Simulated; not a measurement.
YN (F-43m), tetragonal deformation path

Level of theory: DFT PBE, scalar-relativistic, plane waves, PAW. Settings: plane waves to 420 eV, k-mesh 10×10×10 (Γ-centred), Gaussian smearing 0.05 eV. No spin polarisation. Energies are free energies at this smearing, counted from the undisturbed cell; pressure is positive in compression.

Zero of the scan (as given, not relaxed at this level; it stands at -1.1 GPa; this zinc-blende form isn't the usual structure):

```
Y N
1.0
     0.00000    2.64799    2.64799
     2.64799    0.00000    2.64799
     2.64799    2.64799    0.00000
Y N
1 1
Cartesian
  0.0000 0.0000 0.0000
  3.9720 3.9720 3.9720
```

At fixed volume and fractional coordinates, lengths along (0.000, 0.000, 1.000) are scaled against those across it; ρ is that ratio over its starting value.

| ρ | ΔE (meV/atom) | pressure (GPa) | gap on the mesh (eV) |
| --- | --- | --- | --- |
| 0.650 | 85.8 | -10.6 | 1.46 |
| 0.707 | 49.6 | -7.7 | 1.67 |
| 0.780 | 29.5 | -4.7 | 1.82 |
| 0.850 | 17.3 | -2.7 | 1.90 |
| 0.920 | 6.4 | -1.5 | 1.95 |
| 0.960 | 1.8 | -1.2 | 1.97 |
| 1.000 | 0.0 | -1.1 | 2.04 |
| 1.050 | 3.7 | -1.2 | 1.98 |
| 1.100 | 16.7 | -1.6 | 1.91 |
| 1.200 | 80.0 | -2.9 | 1.52 |
| 1.300 | 203.5 | -4.6 | 1.12 |
| 1.414 | 424.7 | -6.5 | 0.41 |
| 1.500 | 646.0 | -7.8 | 0.00 |

Where the gap reads zero the k-mesh, chosen for the insulator, is on the coarse side.

Timing: 13 of the runs behind this (PBE single point; inputs of 2 atoms) took 2.1 to 4.5 s of wall time each (median 4 s), on one thread (processor not recorded). The program was a development build.
